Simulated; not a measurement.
**TiPd under pressure: fit and missing row**

TiPd, Pm-3m, a = 3.132 Å. The structure is a COD entry; whether it is the stable form wasn't checked. The program: PBEsol, PAW, 420 eV, Γ-centred 14×14×14 mesh on 2 atoms, Gaussian smearing 0.10 eV; no spin polarisation. Cell and atoms are relaxed at each pressure, and no other structure is tried, so the rows at high pressure may lie past a change of phase.

```tsv
V (Å³/atom)	P (GPa)
13.042	39.99
13.967	20.00
14.578	10.00
?	4.93
15.187	1.98
15.360	0.01
15.549	-2.01
```

Task: Take V0 = 15.360 Å³/atom, count pressures from its P0 = 0.01 GPa, fit the third-order Birch–Murnaghan form to the other rows, and predict the missing volume.

Result: With the Eulerian strain f = ½[(V0/V)^(2/3) − 1] and y = (P − P0)/[3f(1 + 2f)^(5/2)], the form is the line y = B0 + 1.5 B0 (B0′ − 4) f. Rows (f, y): 0.05762, 176.1; 0.03272, 173.8; 0.01772, 172.3; 0.00379, 170.0; -0.00406, 169.3. Means f = 0.02156, y = 172.30; Σ(Δf)² = 0.002412, ΣΔfΔy = 0.2715; the slope is their ratio. y = 169.9 + 112.6 f GPa, so B0 = 169.9 GPa and B0′ = 4 + 2 × (112.6)/(3 × 169.9) = 4.44. P = 4.93 GPa is met at f = 0.00917 (y = 170.93), so V = V0 (1 + 2f)^(−3/2) = 14.947 Å³/atom. The run gave 14.948 Å³/atom, so the fit is 0.001 Å³/atom too low, within the rms miss on the fitted rows (0.001 Å³/atom).

Run times: 7 of the runs behind this (inputs of 2 atoms) took 13 to 19 s of wall time each (median 16 s), on one thread of Arm Neoverse V1 or Intel Xeon 6975P-C (Granite Rapids). For example: PBEsol cell relaxation, 19 s. Launch command: `dft run input.yaml --threads 1 --pin off --max-ram 2560MiB --backend cpu --events-out ev --progress --plain --runs-dir out`. The hosts were shared, and the program was a development build.
